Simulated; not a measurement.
The calculation used DFT r2SCAN, scalar-relativistic, plane waves, PAW. All cells share a 500 eV cutoff and Γ-centred k meshes spaced at most 0.3 Å⁻¹ (0.19 for metals, 2π included).

All energies are static (0 K, no zero-point motion). Only the structures computed here compete, so a lower one can exist. The k mesh leaves about 4 meV/atom of noise in metals. Weakly bound directions are ill-defined at this level, which has no dispersion term (InP3 P6_3/mmc). No run is spin-polarised.

5 distinct structures were compared, and only named types are asked about.

Task: Which is lower for InP₃, the Cu3Au (L1_2) or the BiF3 (D0_3) structure, and by how much?

Result: The BiF3 (D0_3) structure, by 76 meV/atom. It takes 17.4 Å³/atom against 17.8.

Task: Which is lower for InP₃, the Cu3Au (L1_2) or the anti-Na3As structure, and by how much?

Result: The anti-Na3As structure, by 92 meV/atom. It takes 22.1 Å³/atom against 17.8.

Task: Which is lower for InP₃, the BiF3 (D0_3) or the A15 structure, and by how much?

Result: The BiF3 (D0_3) structure, by 118 meV/atom. It takes 17.4 Å³/atom against 17.7.

Time and hardware: 8 of the runs behind this (r2SCAN cell relaxation; inputs of 4 to 8 atoms) took 59 s to 8.7 min of wall time each (median 84 s), on 1 to 2 threads of various Arm Neoverse and Intel Xeon processors (where recorded). Some hosts were shared, and the program was a development build.
